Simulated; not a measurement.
# EuAs2Rh2 (I4/mmm): reference runs

Reference runs on EuAs2Rh2: the cell as given and a disturbed copy.

All numbers are computed with an electronic-structure code; they aren't measurements. Logs are shortened: lines on timing, memory, paths and dates and some standing lists are left out, and cuts for length are marked.

**1. Starting point**

It takes space group I4/mmm (No. 139, tetragonal). Conventional cell: a = 4.017 Å, b = 4.017 Å, c = 11.927 Å, α = 90.00°, β = 90.00°, γ = 90.00°. Eu (site symmetry 4/mmm) is surrounded by 8 As at 3.25 Å and 8 Rh at 3.60 Å. Around Rh (site symmetry -4m2) lie 4 As at 2.45 Å. As (site symmetry 4mm) is surrounded by 4 Rh at 2.45 Å.

The cell is a database's computed one.

**2. Single point, PBE, collinear spin, ferromagnetic start**

The input, input.yaml:

```yaml
crystal:
  lattice:
    - [-2.00873726, 2.00873726, 5.9635381]
    - [2.00873726, -2.00873726, 5.9635381]
    - [2.00873726, 2.00873726, -5.9635381]
  atoms:
    - { symbol: Eu, position: [0.0, 0.0, 0.0], spin: 7.0 }
    - { symbol: Rh, position: [0.25, 0.75, 0.5], spin: 0.6 }
    - { symbol: Rh, position: [0.75, 0.25, 0.5], spin: 0.6 }
    - { symbol: As, position: [0.36744803, 0.36744803, 0.0] }
    - { symbol: As, position: [0.63255197, 0.63255197, 0.0] }
hamiltonian:
  xc: pbe
  pseudopotentials: { kind: paw }
magnetization:
  spin_polarized: true
kpoints:
  mp_grid: { grid: [9, 9, 9] }
scf:
  occupations: { method: fermi_dirac, width: 0.05 }
output:
  forces: true
  stress: true
  eigenvalues: true
  write_density: true
  write_potential: true
  elf: true
  volumetric_format: npy
```

Potentials or basis: built-in PAW.

On the command line:

```bash
dft run input.yaml --threads 2 --pin off --max-ram 5120MiB --backend cpu --events-out ev --progress --plain --runs-dir out
```

The program printed:

```text
Warning: RAYON_NUM_THREADS=2 ignored (pool sized by the plan → 2); use --threads N
Engine: dft, aarch64-unknown-linux-gnu
Pseudopotentials: kind: paw
Pseudopotential: Eu, paw, valence charge 17, recommended cutoff 420 eV (normal), Eu.paw
Pseudopotential: Rh, paw, valence charge 17, recommended cutoff 420 eV (normal), Rh.paw
Pseudopotential: As, paw, valence charge 15, recommended cutoff 420 eV (normal), As.paw
Functional definition: PBE
  parameter kappa = 0.804
  parameter beta = 0.06672455060314922
  exchange = pbe_x(kappa = kappa, mu = beta*pi^2/3)
  correlation = pbe_c(beta = beta)
Crystal: 5 atoms, lattice volume = 96.252 Å³
Basis set: ecut = 420 eV, 1871 PW (Γ), exchange–correlation on 90×90×90 points (8 copies of the dense FFT grid, shifted against one another)
Bands: 54, of which v1, the nominal top of the filled ones, is band 41 counted from 1 (40 counted from 0)
Symmetry: 16 space group operations
Space group: I4/mmm (ITA 139), of the structure as read, at distance tolerance 4.6e-5 Å
Magnetic group: BNS 139.531 (UNI 1191), of the structure as read, at distance tolerance 4.6e-5 Å
k-points: 75 of 729
Non-local potential: Eu, projectors of the file, l = 0: 3, l = 1: 2, l = 2: 2, l = 3: 3
Non-local potential: Rh, projectors of the file, l = 0: 3, l = 1: 2, l = 2: 2, l = 3: 1
Non-local potential: As, projectors of the file, l = 0: 2, l = 1: 2, l = 2: 3, l = 3: 1
PAW form: soft (Blöchl's): semilocal exchange-correlation on the pseudo side does not see the compensation charge
PAW one-centre angular grid: Eu, 590 points (default); XC on 64 Gauss nodes
PAW one-centre angular grid: Rh, 590 points (default); XC on 64 Gauss nodes
PAW one-centre angular grid: As, 590 points (default); XC on 64 Gauss nodes
Initial density: superposition of atomic densities (chi_scale 0.1, normalization cell)
Starting moments: Σ|m| = 8.2 μB on 3 of 5 sites
Initial wavefunctions: pseudopotential atomic-orbital guess
Functional: x = pbe(κ = 0.804, μ = 0.2195149727645171), c = pbe(β = 0.06672455060314922)
SCF iter   1: F=—  HF=-31289.078592 eV  |F-HF|=—  |Δ(HF+E_count)|=         —  Δρ=5.09e-2 (↑5.09e-2 ↓2.51e-2)  dr2=3.93e0  dr2_m=5.49e-1  M=7.006 μB ∫|m|=7.077 μB  β_m=0.30  ethr=3.10e-3  ⟨swp⟩=6.0  Hψ=27847  notcnv=0  defer=5
Mixer restart at iter 1: flushing history
preconditioner: auto → Kerker (q_TF=auto, 2.651 Å⁻¹)  [metal: Δε(μ)=0.005 eV  Ē_g=9.592 eV  σ=0.050 eV  W_gap=0.02  n_scr=32 (ndim 8)  ℏωp=24.8 eV  f_vac=0.000  D(μ)=5.74/eV (n_scr^D=54)]
spin=Collinear: Kerker preconditioning applied to the charge; magnetization (m = ρ↑ − ρ↓) channel mixes plain (no charge-response kernel on spin).
SCF iter   2: F=—  HF=-31288.318127 eV  |F-HF|=—  |Δ(HF+E_count)|=   7.60e-1  Δρ=3.10e-2 (↑3.10e-2 ↓1.64e-2)  dr2=1.10e0  dr2_m=2.55e-1  M=6.980 μB ∫|m|=7.054 μB  β_m=0.48  ethr=3.10e-3  ⟨swp⟩=2.4  Hψ=13138  notcnv=0  defer=504
SCF iter   3: F=—  HF=-31288.334655 eV  |F-HF|=—  |Δ(HF+E_count)|=   1.65e-2  Δρ=1.10e-2 (↑1.10e-2 ↓8.06e-3)  dr2=1.73e-1  dr2_m=4.14e-2  M=6.990 μB ∫|m|=7.065 μB  β_m=0.74  ethr=1.36e-3  ⟨swp⟩=2.2  Hψ=12518  notcnv=0  defer=510
SCF iter   4: F=—  HF=-31288.536151 eV  |F-HF|=—  |Δ(HF+E_count)|=   2.01e-1  Δρ=4.92e-3 (↑4.92e-3 ↓3.17e-3)  dr2=6.82e-2  dr2_m=5.90e-3  M=7.004 μB ∫|m|=7.083 μB  β_m=0.87  ethr=2.13e-4  ⟨swp⟩=3.1  Hψ=15286  notcnv=0  defer=465
SCF iter   5: F=—  HF=-31288.612190 eV  |F-HF|=—  |Δ(HF+E_count)|=   7.60e-2  Δρ=5.15e-3 (↑5.15e-3 ↓1.07e-3)  dr2=3.72e-2  dr2_m=4.58e-3  M=7.046 μB ∫|m|=7.128 μB  β_m=0.93  ethr=8.42e-5  ⟨swp⟩=2.2  Hψ=15159  notcnv=0  defer=469
SCF iter   6: F=—  HF=-31288.635831 eV  |F-HF|=—  |Δ(HF+E_count)|=   2.36e-2  Δρ=8.76e-4 (↑8.76e-4 ↓8.72e-4)  dr2=8.21e-3  dr2_m=3.54e-5  M=7.058 μB ∫|m|=7.141 μB  β_m=0.97  ethr=4.59e-5  ⟨swp⟩=3.1  Hψ=15644  notcnv=0  defer=469
SCF iter   7: F=—  HF=-31288.634961 eV  |F-HF|=—  |Δ(HF+E_count)|=   8.70e-4  Δρ=7.64e-4 (↑7.64e-4 ↓3.82e-4)  dr2=2.07e-3  dr2_m=8.65e-5  M=7.053 μB ∫|m|=7.136 μB  β_m=0.83  ethr=1.01e-5  ⟨swp⟩=2.0  Hψ=14647  notcnv=0  defer=469
SCF iter   8: F=—  HF=-31288.634047 eV  |F-HF|=—  |Δ(HF+E_count)|=   9.14e-4  Δρ=3.13e-4 (↑3.13e-4 ↓2.57e-4)  dr2=3.67e-4  dr2_m=2.37e-5  M=7.049 μB ∫|m|=7.131 μB  β_m=0.92  ethr=2.56e-6  ⟨swp⟩=2.0  Hψ=13266  notcnv=0  defer=469
SCF iter   9: F=—  HF=-31288.634140 eV  |F-HF|=—  |Δ(HF+E_count)|=   9.30e-5  Δρ=2.38e-4 (↑2.38e-4 ↓1.12e-4)  dr2=1.96e-4  dr2_m=7.49e-6  M=7.047 μB ∫|m|=7.130 μB  β_m=0.96  ethr=4.53e-7  ⟨swp⟩=2.0  Hψ=14036  notcnv=0  defer=469
SCF iter  10: F=—  HF=-31288.634180 eV  |F-HF|=—  |Δ(HF+E_count)|=   3.97e-5  Δρ=7.15e-5 (↑7.15e-5 ↓4.47e-5)  dr2=1.21e-5  dr2_m=7.18e-7  M=7.048 μB ∫|m|=7.130 μB  β_m=0.98  ethr=2.42e-7  ⟨swp⟩=2.0  Hψ=11669  notcnv=0  defer=469
SCF iter  11: F=—  HF=-31288.634724 eV  |F-HF|=—  |Δ(HF+E_count)|=   5.45e-4  Δρ=3.02e-5 (↑3.02e-5 ↓2.81e-5)  dr2=6.94e-6  dr2_m=8.59e-9  M=7.048 μB ∫|m|=7.130 μB  β_m=0.93  ethr=1.49e-8  ⟨swp⟩=2.0  Hψ=13806  notcnv=0  defer=469
SCF iter  12: F=—  HF=-31288.634724 eV  |F-HF|=—  |Δ(HF+E_count)|=   4.72e-7  Δρ=1.10e-5 (↑1.01e-5 ↓1.10e-5)  dr2=6.48e-7  dr2_m=1.08e-8  M=7.048 μB ∫|m|=7.130 μB  β_m=0.90  ethr=8.57e-9  ⟨swp⟩=2.0  Hψ=10255  notcnv=0  defer=469
SCF iter  13: F=—  HF=-31288.634724 eV  |F-HF|=—  |Δ(HF+E_count)|=   6.14e-8  Δρ=5.24e-6 (↑5.24e-6 ↓2.89e-6)  dr2=7.57e-8  dr2_m=3.64e-9  M=7.048 μB ∫|m|=7.130 μB  β_m=0.91  ethr=8.00e-10  ⟨swp⟩=2.0  Hψ=10781  notcnv=0  defer=469
SCF iter  14: F=-31288.634724 eV  HF=-31288.634724 eV  |F-HF|=5.05e-8  |Δ(HF+E_count)|=   1.41e-8  Δρ=5.77e-6 (↑5.77e-6 ↓1.22e-6)  dr2=4.95e-8  dr2_m=6.86e-9  M=7.048 μB ∫|m|=7.130 μB  ethr=9.34e-11  ⟨swp⟩=13.4  Hψ=59772  notcnv=0
SCF 1 converged in 14 iterations: F = -31288.634724 eV  dr2 = 4.95e-8
SCF converged after 14 iterations
Magnetization: 7.0481 μB (44.0241 up, 36.9759 down)
Absolute magnetization: 7.1288 μB (∫|ρ↑−ρ↓|, with the PAW one-centre terms)
Spin contamination: 0.0895 ħ² per cell (⟨S²⟩ above its minimum at these occupations)
Per-site moments (μB) at R_I (Å): [(6.782422798852699, 1.34106771122714), (0.03170985219667753, 1.010187026059831), (0.03170985219667756, 1.010187026059831), (-0.00951458965739984, 1.010187026059831), (-0.009514589657399751, 1.010187026059831)]
Free energy (F): -31288.634724 eV
Harris-Foulkes:  -31288.634724 eV  (|F-HF|=5.05e-8)
Internal energy: -31288.605053 eV  (E = F + TS)
E sigma→0 (E₀):  -31288.619888 eV
Entropy (-TS):   -0.029671 eV (-5.934 meV/atom)
Fermi energy:    15.671888 eV
--- Per-component energies (eV) ---
  E_band       = -664.884146
  E_kinetic    = 1714.350423
  E_local      = -9449.941722  (includes V_loc(G=0)·N_el)
  E_nonlocal   = -158.935515
  E_hartree    = 4228.381117
  E_xc         = -783.476089
  E_vxc        = -924.003911  (∫ρ·V_xc dr)
  E_paw        = -17233.759836  (= ΣΔE_a)
  E_vpaw       = -303.116186  (= ΣTr[D̂ρ^β])
  E_aug_tail   = 0.001785  (compensation charges beyond the density's cutoff)
  E_ewald      = -9605.225216
  E_smearing   = -0.029671  (= −TS)
  E_closure    = 0.000000  (closes the sum)
  Σ components = -31288.634724   (vs F -31288.634724, Δ=0.00e0)
--- Forces (eV/Å), atoms counted from 1 ---
  atom   1  Eu     0.00000000    -0.00000000     0.00000000
  atom   2  Rh    -0.00000000    -0.00000000    -0.00000000
  atom   3  Rh     0.00000000     0.00000000     0.00000000
  atom   4  As     0.00000000     0.00000000     0.41959451
  atom   5  As    -0.00000000    -0.00000000    -0.41959451
  max |Σ_I F_I| component: 1.11e-16 eV/Å
--- Stress (GPa, compression-positive) ---
        2.027290       0.000000       0.000000
        0.000000       2.027290      -0.000000
        0.000000      -0.000000       1.039518
  P = ⅓ Tr σ = 1.6980 GPa (16.980 kbar)
--- Band table (eV; the first three rows and the last of 150) ---
  k-point 0 ↑: bands = ["-63.2189", "-63.1804", "-31.2805", "-31.2805", "-31.0890", "-31.0712", "-31.0712", "-31.0401", "-25.8100", "-20.4672", "-20.4672", "-20.4625", "-20.4625", "-20.4610", "-20.4567", "-20.4525", "-20.4511", "-20.4495", "-20.4484", "-4.5741", "-4.5231", "-4.5231", "2.7259", "4.2540", "9.0184", "10.4286", "10.4286", "10.5453", "10.8750", "12.3232", "12.3232", "13.2316", "13.3680", "14.4477", "14.6365", "14.6365", "15.0877", "15.0877", "15.1946", "15.2217", "15.2326", "15.2737", "15.2737", "15.4145", "15.6116", "16.9921", "17.6008", "17.6008", "18.6277", "19.1839", "19.4782", "20.5439", "20.5439", "20.9686"]
  k-point 1 ↑: bands = ["-63.2167", "-63.1826", "-31.2838", "-31.2540", "-31.0993", "-31.0859", "-31.0688", "-31.0428", "-25.8081", "-20.4675", "-20.4672", "-20.4631", "-20.4628", "-20.4609", "-20.4563", "-20.4527", "-20.4510", "-20.4495", "-20.4484", "-4.5660", "-4.5525", "-4.5438", "2.8905", "4.2625", "9.2618", "10.1454", "10.5613", "10.6793", "11.0827", "11.9263", "12.3335", "13.2330", "13.3460", "14.2088", "14.2372", "14.3621", "15.0672", "15.1035", "15.2215", "15.2248", "15.2291", "15.2417", "15.2697", "15.3408", "15.7448", "16.3587", "17.6996", "18.0282", "18.6008", "19.4982", "19.4984", "20.3250", "20.4542", "22.0312"]
  k-point 2 ↑: bands = ["-63.2109", "-63.1882", "-31.2921", "-31.1863", "-31.1701", "-31.0783", "-31.0627", "-31.0496", "-25.8035", "-20.4683", "-20.4674", "-20.4646", "-20.4635", "-20.4606", "-20.4552", "-20.4529", "-20.4507", "-20.4493", "-20.4486", "-4.6161", "-4.5959", "-4.5465", "3.2781", "4.2979", "9.5720", "9.9872", "10.9177", "11.0259", "11.0926", "11.5487", "12.2477", "13.0173", "13.0520", "13.7356", "13.7520", "13.8008", "15.0420", "15.0813", "15.1526", "15.2300", "15.2475", "15.2588", "15.2605", "15.2730", "15.7185", "15.9114", "18.0050", "18.2149", "18.8689", "18.8820", "19.8296", "20.3525", "20.5129", "22.7328"]
  k-point 74 ↓: bands = ["-63.1897", "-63.1534", "-31.2416", "-31.2412", "-31.0678", "-31.0447", "-31.0442", "-31.0217", "-22.7512", "-20.4682", "-20.4678", "-20.4672", "-20.4669", "-20.4647", "-20.4585", "-20.4557", "-20.4540", "-20.4509", "-20.4503", "-2.3495", "-2.2607", "-2.2163", "3.4769", "3.5709", "9.3858", "10.3143", "10.4300", "10.6931", "11.0250", "12.0223", "12.1638", "13.1814", "14.1651", "14.3422", "14.7168", "15.1237", "15.2698", "15.8116", "17.2732", "17.6028", "17.9804", "19.1558", "19.4224", "19.4845", "19.5022", "19.7888", "19.7917", "19.9774", "20.0374", "20.0586", "20.1252", "20.5256", "20.9769", "21.6033"]
```

Wall time 45 s (2 threads of Arm Neoverse V2, shared host); peak memory 0.85 GiB.

What came out:

```
Free energy            : -31288.6347 eV
Pressure               : 1.7 GPa
Largest force          : 0.420 eV/Å
Band gap on the k mesh : none (metal or under the smearing width)
Net moment             : 7.05 μB per cell
Absolute moment        : 7.13 μB per cell
Site moments           : Eu +6.78; Rh +0.03; As -0.01 μB
```

Forces in eV/Å, atoms in the order of the input:
```
Eu   0.000  0.000  0.000
Rh   0.000  0.000  0.000
Rh   0.000  0.000  0.000
As   0.000  0.000  0.420
As   0.000  0.000 -0.420
```

Caveat: spin-orbit coupling is left out, which moves the levels of the heavy elements; a cell with one magnetic atom can't hold antiferromagnetic order, which such compounds often take; without U or exact exchange the f levels are misplaced, which can close gaps and shift moments and volumes. The state reached can hang on the start; a lower one may exist.

**3. Single point, PBE, collinear spin, ferromagnetic start (atoms moved at random, drawn with an rms of 0.05 Å)**

The input, input.yaml:

```yaml
crystal:
  lattice:
    - [-2.00873726, 2.00873726, 5.9635381]
    - [2.00873726, -2.00873726, 5.9635381]
    - [2.00873726, 2.00873726, -5.9635381]
  atoms:
    - { symbol: Eu, position: [0.019766, 0.004912, 0.013514], spin: 7.0 }
    - { symbol: Rh, position: [0.258954, 0.747644, 0.4992], spin: 0.6 }
    - { symbol: Rh, position: [0.742895, 0.252161, 0.496064], spin: 0.6 }
    - { symbol: As, position: [0.362029, 0.370316, -0.005322] }
    - { symbol: As, position: [0.64427, 0.630239, 0.000783] }
hamiltonian:
  xc: pbe
  pseudopotentials: { kind: paw }
magnetization:
  spin_polarized: true
kpoints:
  mp_grid: { grid: [9, 9, 9] }
scf:
  occupations: { method: fermi_dirac, width: 0.05 }
output:
  forces: true
  stress: true
  eigenvalues: true
```

Potentials or basis: built-in PAW.

On the command line:

```bash
dft run input.yaml --threads 2 --pin off --max-ram 5120MiB --backend cpu --events-out ev --progress --plain --runs-dir out
```

The program printed:

```text
Warning: RAYON_NUM_THREADS=2 ignored (pool sized by the plan → 2); use --threads N
[... 89 lines left out ...]
  k-point 2 ↑: bands = ["-63.2251", "-63.2016", "-31.3184", "-31.2047", "-31.1932", "-31.0981", "-31.0671", "-31.0594", "-25.7930", "-20.4693", "-20.4675", "-20.4602", "-20.4570", "-20.4537", "-20.4526", "-20.4502", "-20.4408", "-20.4372", "-20.4341", "-4.6051", "-4.5850", "-4.5388", "3.2660", "4.2627", "9.5439", "9.9923", "10.8466", "10.9995", "11.0511", "11.5288", "12.2089", "13.0066", "13.0693", "13.6778", "13.7500", "13.7989", "15.0718", "15.1130", "15.1752", "15.2480", "15.2636", "15.2743", "15.2806", "15.2926", "15.7679", "15.9024", "18.0069", "18.2297", "18.8784", "18.9089", "19.8327", "20.3235", "20.4717", "22.7773"]
  k-point 364 ↓: bands = ["-63.1932", "-63.1776", "-31.2791", "-31.2083", "-31.1270", "-31.0704", "-31.0467", "-31.0405", "-22.7287", "-20.4725", "-20.4704", "-20.4627", "-20.4605", "-20.4558", "-20.4552", "-20.4530", "-20.4439", "-20.4396", "-20.4358", "-2.4289", "-2.2978", "-2.2613", "3.5848", "4.2065", "9.6204", "10.4153", "10.6127", "11.1305", "11.3123", "11.8548", "12.0933", "12.6356", "12.9020", "13.4646", "13.6348", "13.7723", "15.2947", "15.9766", "16.2086", "16.8682", "19.0634", "19.3756", "19.5166", "19.7649", "19.8188", "19.8859", "19.9246", "19.9505", "19.9566", "20.4272", "20.7759", "20.9930", "21.4696", "22.5275"]
```

Wall time 4.9 min (2 threads of Arm Neoverse V2, shared host); peak memory 2.4 GiB.

Results:

| Quantity | Value |
| --- | --- |
| Free energy | -31288.5831 eV |
| Pressure | 2.7 GPa |
| Largest force | 0.841 eV/Å |
| Band gap on the k mesh | none (metal or under the smearing width) |
| Net moment | 7.05 μB per cell |
| Absolute moment | 7.13 μB per cell |
| Site moments | Eu +6.78; Rh +0.03; As -0.01 μB |

Forces in eV/Å, atoms in the order of the input:
```
Eu  -0.018 -0.105 -0.113
Rh   0.443 -0.255 -0.052
Rh  -0.530  0.300  0.341
As  -0.225  0.074  0.597
As   0.330 -0.014 -0.773
```

Levels at points of the mesh, in eV from the Fermi level:
Spin up:
```tsv
k point	band 41	band 42	band 43	band 44	band 45	band 46	band 47	band 48
(0.00, 0.00, 0.00)	-0.44	-0.40	-0.40	-0.25	-0.11	1.32	1.96	2.01
```
Spin down:
```tsv
k point	band 33	band 34	band 35	band 36	band 37	band 38	band 39	band 40	band 41	band 42
(0.00, 0.00, 0.00)	-2.28	-1.29	-0.97	-0.91	-0.06	0.49	1.69	1.79	1.82	2.69
```

Caveat: spin-orbit coupling is left out, which moves the levels of the heavy elements; a cell with one magnetic atom can't hold antiferromagnetic order, which such compounds often take; without U or exact exchange the f levels are misplaced, which can close gaps and shift moments and volumes.
